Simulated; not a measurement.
Ti2Cd:

```
CELL_PARAMETERS angstrom
-1.43250 1.43250 6.71000
1.43250 -1.43250 6.71000
1.43250 1.43250 -6.71000
ATOMIC_POSITIONS crystal
Cd 0.00000 0.00000 0.00000
Ti 0.67600 0.67600 0.00000
Ti 0.32400 0.32400 0.00000
```

* Program: an electronic-structure code
* Task: relaxation of cell and atoms
* Functional: BLYP
* Potentials or basis: built-in PAW
* Cutoff: 420 eV (not typed: the program's choice for these potentials)
* k mesh: 13 × 13 × 13
* Occupations: fermi-dirac, width 0.05 eV
* Spin: no spin polarisation

At the start: volume 18.36 Å³/atom.

Question: Where does the relaxation end?

Answer: It ends after 6 steps and the volume is 19.29 Å³/atom (+5.1 %); space group I4/mmm (No. 139, to 0.05 Å).

Step by step:
```
step  energy change (eV)  largest force (eV/Å)  volume (Å³)
   1              0.0000                0.2657        55.08
   2             -0.0146                0.1708        60.27
   3             -0.0405                0.0121        58.14
   4             -0.0410                0.0028        57.82
   5             -0.0410                0.0048        57.86
   6             -0.0417                0.0049        57.86
```

Final structure:
```
Cd Ti
1.0
    -1.45124    1.45124    6.86850
     1.45124   -1.45124    6.86850
     1.45124    1.45124   -6.86850
Cd Ti
1 2
Direct
  0.00000 0.00000 0.00000
  0.67922 0.67922 0.00000
  0.32078 0.32078 0.00000
```

Caveat: the plane-wave basis is chosen anew once the cell has moved, so the energies of steps on either side of that aren't comparable; the PAW data sets come from PBE, with cores solved anew for the run's functional, which leaves a small shift of forces and pressure.

Time and hardware: the BLYP cell relaxation behind this (3 atoms in its input) took 40 s of wall time on 2 threads of Arm Neoverse V2, with a peak memory of 0.53 GiB. Command: `dft run input.yaml --threads 2 --pin off --max-ram 5632MiB --backend cpu --events-out ev --progress --plain --runs-dir out`. The host was shared, and the program was a development build.
